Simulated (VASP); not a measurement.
# SiO2 (P3_221) in VASP: a series of runs

The runs below take SiO2 through electric field gradients, core levels, equation of state, with LDA.

Program: VASP 6.6.1. These are calculated values, not measurements. Logs are shortened: lines on timing, memory, paths and dates and some standing lists are left out, and cuts for length are marked.

### 1 Starting point

It takes space group P3_221 (No. 154, trigonal). Conventional cell: a = 4.917 Å, b = 4.917 Å, c = 5.432 Å, α = 90.00°, β = 90.00°, γ = 120.00°. Si (site symmetry 2) has 4 O at 1.61 to 1.62 Å as nearest neighbours. O (site symmetry 1) is surrounded by 2 Si at 1.61 to 1.62 Å.

The cell comes from a database or a generator and needn't be the stable form of this composition.

### 2 Electric field gradients, LDA

File INCAR:

```
SYSTEM = SiO2
ALGO = Normal
EDIFF = 1E-8
ENCUT = 520
GGA = CA
ISIF = 2
ISMEAR = 0
LASPH = .TRUE.
LCHARG = .FALSE.
LEFG = .TRUE.
LREAL = .FALSE.
LWAVE = .FALSE.
NELM = 60
PREC = Accurate
SIGMA = 0.02
```

File KPOINTS:

```
k-points
0
G
  5 5 4
  0 0 0
```

File POSCAR:

```
SiO2
1.0
    4.9165578074      0.0000000000      0.0000000000
   -2.4582789037      4.2578639604      0.0000000000
    0.0000000000      0.0000000000      5.4316252501
Si O
3 6
Direct
    0.4687982300      0.0000000000      0.6666666667
    0.5312017700      0.5312017700      0.0000000000
    0.0000000000      0.4687982300      0.3333333333
    0.7314397900      0.1445383600      0.4521804000
    0.8554616400      0.5869014300      0.1188470667
    0.4130985700      0.2685602100      0.7855137333
    0.2685602100      0.4130985700      0.2144862667
    0.5869014300      0.8554616400      0.8811529333
    0.1445383600      0.7314397900      0.5478196000
```

Potentials or basis: VASP PAW LDA potentials, release 64 (Si, O).

Started as:

```bash
> cat potpaw_LDA.64/Si/POTCAR potpaw_LDA.64/O/POTCAR > POTCAR
> mpirun -np 1 vasp_std > vasp.out
```

OUTCAR:

```text
SYSTEM = SiO2
   EDIFF = 1E-8
   ENCUT = 520
   GGA = CA
   ISIF = 2
   ISMEAR = 0
   LASPH = .TRUE.
   LREAL = .FALSE.
   NELM = 60
   PREC = Accurate

 ion  position               nearest neighbor table
   1  0.469  0.000  0.667-   6 1.61   9 1.61   8 1.62   4 1.62   2 3.06   2 3.06   3 3.06   3 3.06

   2  0.531  0.531  0.000-   5 1.61   8 1.61   7 1.62   6 1.62   3 3.06   3 3.06   1 3.06   1 3.06

   3  0.000  0.469  0.333-   7 1.61   4 1.61   5 1.62   9 1.62   2 3.06   2 3.06   1 3.06   1 3.06

   4  0.731  0.145  0.452-   3 1.61   1 1.62
   5  0.855  0.587  0.119-   2 1.61   3 1.62
   6  0.413  0.269  0.786-   1 1.61   2 1.62
   7  0.269  0.413  0.214-   3 1.61   2 1.62
   8  0.587  0.855  0.881-   2 1.61   1 1.62
   9  0.145  0.731  0.548-   1 1.61   3 1.62

  LATTYP: Found a hexagonal cell.
 ALAT       =     4.9165578074
 C/A-ratio  =     1.1047617994

  Lattice vectors:

 A1 = (   4.9165578074,   0.0000000000,   0.0000000000)
 A2 = (  -2.4582789037,   4.2578639604,   0.0000000000)
 A3 = (   0.0000000000,   0.0000000000,   5.4316252501)

Analysis of symmetry for initial positions (statically):
=====================================================================
 Subroutine PRICEL returns:
 Original cell was already a primitive cell.

 Routine SETGRP: Setting up the symmetry group for a
 hexagonal supercell.

 Subroutine GETGRP returns: Found  6 space group operations
 (whereof  2 operations were pure point group operations)
 out of a pool of 24 trial point group operations.

The static configuration has the point symmetry C_2 .
 The point group associated with its full space group is D_3 .

Analysis of symmetry for dynamics (positions and initial velocities):
=====================================================================
 Subroutine PRICEL returns:
 Original cell was already a primitive cell.

 Routine SETGRP: Setting up the symmetry group for a
 hexagonal supercell.

 Subroutine GETGRP returns: Found  6 space group operations
 (whereof  2 operations were pure point group operations)
 out of a pool of 24 trial point group operations.

The dynamic configuration has the point symmetry C_2 .
 The point group associated with its full space group is D_3 .

 Subroutine INISYM returns: Found  6 space group operations
 (whereof  2 operations are pure point group operations),
 and found     1 'primitive' translations

----------------------------------------------------------------------------------------

                                     Primitive cell

  volume of cell :     113.7058

  direct lattice vectors                    reciprocal lattice vectors
     4.916557807  0.000000000  0.000000000     0.203394334  0.117429773  0.000000000
    -2.458278904  4.257863960  0.000000000     0.000000000  0.234859547  0.000000000
     0.000000000  0.000000000  5.431625250     0.000000000  0.000000000  0.184106958

  length of vectors
     4.916557807  4.916557807  5.431625250     0.234859547  0.234859547  0.184106958

  position of ions in fractional coordinates (direct lattice)
     0.468798230  0.000000000  0.666666667
     0.531201770  0.531201770  0.000000000
     1.000000000  0.468798230  0.333333333
     0.731439790  0.144538360  0.452180400
     0.855461640  0.586901430  0.118847067
     0.413098570  0.268560210  0.785513733
     0.268560210  0.413098570  0.214486267
     0.586901430  0.855461640  0.881152933
     0.144538360  0.731439790  0.547819600

  ion indices of the primitive-cell ions
   primitive index   ion index
                 1           1
                 2           2
                 3           3
                 4           4
                 5           5
                 6           6
                 7           7
                 8           8
                 9           9

----------------------------------------------------------------------------------------

 KPOINTS: k-points

Automatic generation of k-mesh.
 Grid dimensions read from file:
 generate k-points for:    5    5    4

 Generating k-lattice:

  Cartesian coordinates                     Fractional coordinates (reciprocal lattice)
     0.040678867  0.023485955  0.000000000     0.200000000 -0.000000000  0.000000000
     0.000000000  0.046971909  0.000000000     0.000000000  0.200000000  0.000000000
     0.000000000  0.000000000  0.046026739     0.000000000  0.000000000  0.250000000

  Length of vectors
     0.046971909  0.046971909  0.046026739

  Shift w.r.t. Gamma in fractional coordinates (k-lattice)
     0.000000000  0.000000000  0.000000000

 Subroutine IBZKPT returns following result:
 ===========================================

 Found     17 irreducible k-points:

 Following reciprocal coordinates:
            Coordinates               Weight
  0.000000  0.000000  0.000000      1.000000
  0.200000  0.000000  0.000000      6.000000
  0.400000  0.000000  0.000000      6.000000
  0.200000  0.200000  0.000000      6.000000
  0.400000  0.200000  0.000000      6.000000
  0.000000  0.000000  0.250000      2.000000
[... 9 lines left out ...]
  0.200000  0.200000  0.500000      6.000000
  0.400000  0.200000  0.500000      6.000000
   k-points           NKPTS =     17   k-points in BZ     NKDIM =     17   number of bands    NBANDS=     29
   number of dos      NEDOS =    301   number of ions     NIONS =      9
   total plane-waves  NPLWV =  64000
   dimension x,y,z NGX =    40 NGY =   40 NGZ =   40
   dimension x,y,z NGXF=    80 NGYF=   80 NGZF=   80
   ions per type =               3   6
   NGX,Y,Z   is equivalent  to a cutoff of  13.53, 13.53, 12.24 a.u.
   NGXF,Y,Z  is equivalent  to a cutoff of  27.05, 27.05, 24.49 a.u.
 SYSTEM =  SiO2
   PREC   = accura    normal or accurate (medium, high low for compatibility)
   ISTART =      0    job   : 0-new  1-cont  2-samecut
   ICHARG =      2    charge: 1-file 2-atom 10-const
   ISPIN  =      1    spin polarized calculation?
   LNONCOLLINEAR =      F non collinear calculations
   LSORBIT =      F    spin-orbit coupling
   LASPH  =      T    aspherical Exc in radial PAW
   ENCUT  =  520.0 eV  38.22 Ry    6.18 a.u.   9.14  9.14 10.10*2*pi/ulx,y,z
   NELM   =     60;   NELMIN=  2; NELMDL= -5     # of ELM steps
   EDIFF  = 0.1E-07   stopping-criterion for ELM
   LREAL  =      F    real-space projection
   EDIFFG = 0.1E-06   stopping-criterion for IOM
   NSW    =      0    number of steps for IOM
   IBRION =     -1    ionic relax: 0-MD 1-quasi-New 2-CG
   NFREE  =      0    steps in history (QN), initial steepest desc. (CG)
   ISIF   =      2    stress and relaxation
   ISYM   =      2    0-nonsym 1-usesym 2-fastsym
   POTIM  = 0.5000    time-step for ionic-motion
   TEBEG  =    0.0;   TEEND  =   0.0 temperature during run
   PSTRESS=    0.0 pullay stress
   NELECT =      48.0000    total number of electrons
   NUPDOWN=      -1.0000    fix difference up-down
   EMIN   =  10.00;   EMAX   =-10.00  energy-range for DOS
   EFERMI =   0.00;   METHOD = LEGACY
   ISMEAR =     0;   SIGMA  =   0.02  broadening in eV -4-tet -1-fermi 0-gaus
   EFERMI_NEDOS =   21; number of points for ismear=-14 and -15
   IALGO  =     38    algorithm
   IMIX   =      4    mixing-type and parameters
     AMIX     =   0.40;   BMIX     =  1.00
     AMIX_MAG =   1.60;   BMIX_MAG =  1.00
  volume/ion in A,a.u.               =      12.63        85.26
  Fermi-wavevector in a.u.,A,eV,Ry     =   1.228083  2.320740 20.520137  1.508187
  Thomas-Fermi vector in A             =   2.363022
   LORBIT       =      0    0 simple, 1 ext, 2 COOP (PROOUT), +10 PAW based schemes
   GGA     = CA    functional components
   LHFCALC =     F    Hartree Fock is set to
   AEXX    =    0.0000 exact exchange contribution
   IVDW    =     0    specifies the selected vdW correction
   LEPSILON=     F    determine dielectric tensor
   LRPA    =     F    only Hartree local field effects (RPA)
 non-spin polarized calculation
 Gauss-broadening in eV      SIGMA  =   0.02
  energy-cutoff  :      520.00
  volume of cell :      113.71
 maximum number of plane-waves:      3074
 NGX is ok and might be reduce to    40
   NGX = 19   NGY = 19   NGZ = 21

 number of electron      48.0000003 magnetization

 Free energy of the ion-electron system (eV)
  ---------------------------------------------------
  ext. energy  EPLUGINS =         0.00000000
  ---------------------------------------------------
  free energy    TOTEN  =       -77.90376256 eV

  energy without entropy =      -77.90376256  energy(sigma->0) =      -77.90376256

 E-fermi :   0.8995     XC(G=0):  -9.7818

 val. band max:        0.7976350324   @ k =   0.4000   0.2000   0.0000
 cond. band min:       6.5152398753   @ k =   0.0000   0.0000   0.0000
 fundamental gap:      5.7176048429
 Fermi energy:         0.8994810684

 k-point     1 :       0.0000    0.0000    0.0000
  band No.  band energies     occupation
      1     -18.3559      2.00000
      2     -16.7928      2.00000
      3     -16.7928      2.00000
      4     -16.1124      2.00000
      5     -16.0825      2.00000
      6     -16.0825      2.00000
[... 533 lines left out ...]
     28      10.3554      0.00000
     29      10.5914      0.00000

------------------------ aborting loop because EDIFF is reached ----------------------------------------

  FORCE on cell =-STRESS in cart. coord.  units (eV):
  Direction    XX          YY          ZZ          XY          YZ          ZX
  --------------------------------------------------------------------------------------
  -------------------------------------------------------------------------------------
  Total       -0.8556164     -0.8556164     -1.0520244     -0.0000000      0.0000000      0.0000000
  in kB      -12.0561030    -12.0561030    -14.8235997     -0.0000000      0.0000000      0.0000000
  external PRESSURE =     -12.9786019 kB  Pullay stress =       0.0000000 kB

 VOLUME and BASIS-vectors are now :
 -----------------------------------------------------------------------------
  energy-cutoff  :      520.00
  volume of cell :      113.71
      direct lattice vectors                 reciprocal lattice vectors
     4.916557807  0.000000000  0.000000000     0.203394334  0.117429773  0.000000000
    -2.458278904  4.257863960  0.000000000     0.000000000  0.234859547  0.000000000
     0.000000000  0.000000000  5.431625250     0.000000000  0.000000000  0.184106958

 POSITION                                       TOTAL-FORCE (eV/Angst)
 -----------------------------------------------------------------------------------
      2.30487      0.00000      3.62108         0.019284      0.000000     -0.000000
      1.30584      2.26178      0.00000        -0.009642     -0.016701     -0.000000
     -1.15244      1.99608      1.81054        -0.009642      0.016701     -0.000000
      3.24085      0.61542      2.45607        -0.017527      0.029156      0.002715
      2.76316      2.49895      0.64553        -0.016486     -0.029757      0.002715
      1.37083      1.14349      4.26662         0.034014      0.000601      0.002715
      0.30488      1.75892      1.16501        -0.016486      0.029757     -0.002715
      0.78257      3.64244      4.78609        -0.017527     -0.029156     -0.002715
     -1.08745      3.11437      2.97555         0.034014     -0.000601     -0.002715
 -----------------------------------------------------------------------------------
    total drift:                               -0.000002     -0.000003      0.000000

  FREE ENERGIE OF THE ION-ELECTRON SYSTEM (eV)
  ---------------------------------------------------
  free  energy   TOTEN  =       -77.9037625578 eV

  energy  without entropy=      -77.9037625578  energy(sigma->0) =      -77.90376256

 Electric field gradients (V/A^2)
---------------------------------------------------------------------
 ion       V_xx      V_yy      V_zz      V_xy      V_xz      V_yz
---------------------------------------------------------------------
   1       8.008    -5.819    -2.189    -0.000    -0.000    -2.242
   2      -2.362     4.551    -2.189     5.987    -1.941     1.121
   3      -2.362     4.551    -2.189    -5.987     1.941     1.121
   4     -17.538    16.215     1.322    36.235   -42.164   -46.151
   5      39.154   -40.480     1.326    -3.501    61.050   -13.439
   6     -23.603    22.282     1.321   -32.731   -18.886    59.590
   7      39.157   -40.478     1.321     3.503   -61.050   -13.439
   8     -17.540    16.214     1.326   -36.233    42.164   -46.151
   9     -23.603    22.281     1.322    32.733    18.886    59.590
---------------------------------------------------------------------

 Electric field gradients after diagonalization (V/A^2)
 (convention: |V_zz| > |V_xx| > |V_yy|)
----------------------------------------------------------------------
 ion       V_xx      V_yy      V_zz     asymmetry (V_yy - V_xx)/ V_zz
----------------------------------------------------------------------
   1      -6.888    -1.120     8.008       0.720
   2      -6.888    -1.119     8.008       0.720
   3      -6.888    -1.120     8.008       0.720
   4     -51.325   -33.761    85.086       0.206
   5     -51.325   -33.760    85.085       0.206
   6     -51.324   -33.761    85.085       0.206
   7     -51.324   -33.761    85.085       0.206
   8     -51.325   -33.760    85.085       0.206
   9     -51.325   -33.761    85.086       0.206
----------------------------------------------------------------------

           NMR quadrupolar parameters

 Cq : quadrupolar parameter    Cq=e*Q*V_zz/h
 eta: asymmetry parameters     (V_yy - V_xx)/ V_zz
 Q  : nuclear electric quadrupole moment in mb (millibarn)
----------------------------------------------------------------------
 ion       Cq(MHz)       eta       Q (mb)
----------------------------------------------------------------------
   1       0.019       0.720       1.000
   2       0.019       0.720       1.000
   3       0.019       0.720       1.000
   4       0.206       0.206       1.000
   5       0.206       0.206       1.000
   6       0.206       0.206       1.000
   7       0.206       0.206       1.000
   8       0.206       0.206       1.000
   9       0.206       0.206       1.000
----------------------------------------------------------------------
```

Run time: 50 s. Hardware: 1 thread of Intel Xeon Platinum 8375C at 2.90GHz (Ice Lake), shared host; peak memory 0.2 GiB.

What came out:

```yaml
Free_energy: -77.9038 eV
Pressure: -1.3 GPa
Largest_force: 0.034 eV/Å
Band_gap_on_the_k_mesh: 5.72 eV, indirect (least direct gap 6.03 eV)
```

Forces in eV/Å, atoms in the order of the input:
```
Si   0.019  0.000  0.000
Si  -0.010 -0.017  0.000
Si  -0.010  0.017  0.000
O   -0.018  0.029  0.003
O   -0.016 -0.030  0.003
O    0.034  0.001  0.003
O   -0.016  0.030 -0.003
O   -0.018 -0.029 -0.003
O    0.034 -0.001 -0.003
```

Levels at points of the mesh, in eV from the valence-band top:
| k point | band 21 | band 22 | band 23 | band 24 | band 25 | band 26 | band 27 | band 28 |
| --- | --- | --- | --- | --- | --- | --- | --- | --- |
| (0.00, 0.00, 0.00) | -1.00 | -0.67 | -0.31 | -0.31 | 5.72 | 8.98 | 8.98 | 9.44 |
| (0.00, 0.00, 0.50) | -1.21 | -0.20 | -0.20 | -0.08 | 7.66 | 7.66 | 8.67 | 9.41 |

Electric field gradients, principal values (V/Å²):
```csv
atom,Vxx,Vyy,Vzz
1 Si,-1.120,-6.888,8.008
2 Si,-1.119,-6.888,8.008
3 Si,-1.120,-6.888,8.008
4 O,-33.761,-51.325,85.086
5 O,-33.760,-51.325,85.085
6 O,-33.761,-51.324,85.085
7 O,-33.761,-51.324,85.085
8 O,-33.760,-51.325,85.085
9 O,-33.761,-51.325,85.086
```

Caveat: an odd mesh through Γ misses points on the zone boundary, where band edges often lie. Expect the measured gap to be larger: semilocal functionals such as LDA lack the derivative discontinuity.

(Part 1 of 2 ends here.)
